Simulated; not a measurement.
ZnH3CNO3: do the settings matter for the field gradients?

Cell: a computed structure from the Materials Project (it need not be an observed phase), atoms as given.

Space group Pna2_1 (No. 33); a = 9.4447, b = 8.3113, c = 5.2391 Å.

```csv
site,Wyckoff,site symmetry,x,y,z
Zn,4a,1,0.6189,0.3169,0.2544
H5,4a,1,0.8500,0.6034,0.1248
H9,4a,1,0.0079,0.5818,0.9933
H13,4a,1,0.9742,0.7349,0.1890
C,4a,1,0.8496,0.1252,0.9858
N,4a,1,0.9330,0.6663,0.0432
O25,4a,1,0.4877,0.3928,0.9903
O29,4a,1,0.7937,0.2555,0.0696
O33,4a,1,0.7259,0.5116,0.3833
```

One atom of each set is listed.

Reference run. Level of theory: DFT, PBE, plane waves and PAW, scalar-relativistic, 420 eV cutoff, Γ-centred 3×3×5 k-points, Fermi–Dirac smearing 0.02 eV.

Problem. The input is changed as follows: `kpoints.mp_grid.grid`: [3, 3, 5] → [2, 2, 4]; `kpoints.mp_grid.shift`: not typed → [0.5, 0.5, 0.5]. What happens to V_zz (10²¹ V/m²) and η?

Solution. 

```json
{"site": "Zn", "V_zz reference": "3.67", "η reference": "0.90", "V_zz changed": "3.67", "η changed": "0.90"}
{"site": "H5", "V_zz reference": "2.93", "η reference": "0.07", "V_zz changed": "2.93", "η changed": "0.07"}
{"site": "H9", "V_zz reference": "3.31", "η reference": "0.05", "V_zz changed": "3.31", "η changed": "0.05"}
{"site": "H13", "V_zz reference": "3.14", "η reference": "0.06", "V_zz changed": "3.14", "η changed": "0.06"}
{"site": "C", "V_zz reference": "2.34", "η reference": "0.13", "V_zz changed": "2.33", "η changed": "0.13"}
{"site": "N", "V_zz reference": "-3.96", "η reference": "0.33", "V_zz changed": "-3.97", "η changed": "0.33"}
{"site": "O25", "V_zz reference": "12.80", "η reference": "0.68", "V_zz changed": "12.80", "η changed": "0.68"}
{"site": "O29", "V_zz reference": "12.61", "η reference": "0.88", "V_zz changed": "12.61", "η changed": "0.88"}
{"site": "O33", "V_zz reference": "11.48", "η reference": "0.53", "V_zz changed": "11.48", "η changed": "0.53"}
```

No V_zz moves by more than 0.01. SCF iterations: 9 and 9. In the changed run the k-mesh is coarser than the standard one, yet the gradients stay close to the reference.

On the reference run: The largest force is 0.3 eV/Å, so the atoms aren't at the calculated equilibrium and relaxing them would move these values. The lattice is static: at room temperature NH₃ may turn and average the couplings of its hydrogen.

Cost: of two timed runs behind this (inputs of 36 atoms), the shorter took 21 s of wall time and the longer 89 s, on one thread of Intel Xeon Platinum 8259CL (Skylake/Cascade Lake). Launch command: `dft run input.yaml --threads 1 --pin off --max-ram 2560MiB --backend cpu --events-out ev --progress --plain --runs-dir out`. The hosts were shared with other jobs. The program was a development build.
